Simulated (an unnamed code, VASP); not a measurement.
**One calculation of TaS2, two programs**

File INCAR:

```
PREC = Accurate
ENCUT = 520
EDIFF = 1E-6
ISMEAR = 0
SIGMA = 0.05
LREAL = False
LASPH = True
NELM = 80
ALGO = Normal
ISIF = 2
LWAVE = False
LCHARG = False
GGA = CA
```

File KPOINTS:

```
Automatic mesh
0
Gamma
  9 9 5
```

The input POSCAR:

```
TaS2
1.0
    3.3500000000      0.0000000000      0.0000000000
   -1.6750000000      2.9011851027      0.0000000000
    0.0000000000      0.0000000000      5.8600000000
Ta S
1 2
Direct
    0.0000000000      0.0000000000      0.0000000000
    0.6666666667      0.3333333333      0.7500000000
    0.3333333333      0.6666666667      0.2500000000
```

Contents of input.yaml:

```yaml
crystal:
  lattice:
    - [3.35, 0.0, 0.0]
    - [-1.675, 2.9011851027, 0.0]
    - [0.0, 0.0, 5.86]
  atoms:
    - { symbol: Ta, position: [0.0, 0.0, 0.0] }
    - { symbol: S, position: [0.6666666667, 0.3333333333, 0.75] }
    - { symbol: S, position: [0.3333333333, 0.6666666667, 0.25] }
hamiltonian:
  xc: lda
  pseudopotentials: { kind: paw }
kpoints:
  mp_grid: { grid: [9, 9, 5] }
scf:
  occupations: { method: gaussian, width: 0.05 }
output:
  forces: true
  stress: true
  eigenvalues: true
```

Alike in both runs: task single point; functional LDA; k mesh 9 × 9 × 5; occupations gaussian, width 0.05 eV; no spin polarisation.

```csv
,VASP,unnamed code
version,VASP 6.6.1,unnamed code
potentials or method,"VASP PAW LDA potentials, release 64 (Ta_pv, S)",unnamed-code PAW
plane-wave cutoff (eV),520,420
valence electrons in the cell,23,25
```

|  | VASP | unnamed code | unnamed code less VASP |
| --- | --- | --- | --- |
| gap on the k mesh at the Fermi level (eV) | none | none | - |
| pressure (GPa) | 1.7 | 1.4 | -0.31 |
| largest component of the traceless stress (GPa) | 3.44 | 3.41 | -0.029 |
| rms of the force components (eV/Å) | 0.391 | 0.369 | -0.0223 |

Atom by atom the forces differ by 0.022 eV/Å (rms over components). A gap of «none» marks a metal or a gap that the smearing closes. The two sets of potentials don't hold the same shells in valence.

Caveats: the PAW data sets come from PBE, with cores solved anew for the run's functional, which leaves a small shift of forces and pressure (unnamed code). Spin-orbit coupling is left out, which matters for the levels of Ta.

Cost of the runs:

|  | VASP | unnamed code |
| --- | --- | --- |
| wall time | not given | 1.6 s |
| run on | 1 core | 2 threads |
| processor | AMD EPYC 7R43 (Zen 3) | Intel Xeon at 2.7 GHz |
| launch command | `mpirun -np 1 vasp_std > vasp.out` | `dft run input.yaml --threads 2 --pin off --max-ram 5632MiB --backend cpu --events-out ev --progress --plain --runs-dir out` |

Each time is that of a single run on a shared host, so it is rough. A run may also have computed things that aren't shown. The unnamed code was a development build. These times show the scale of the cost.
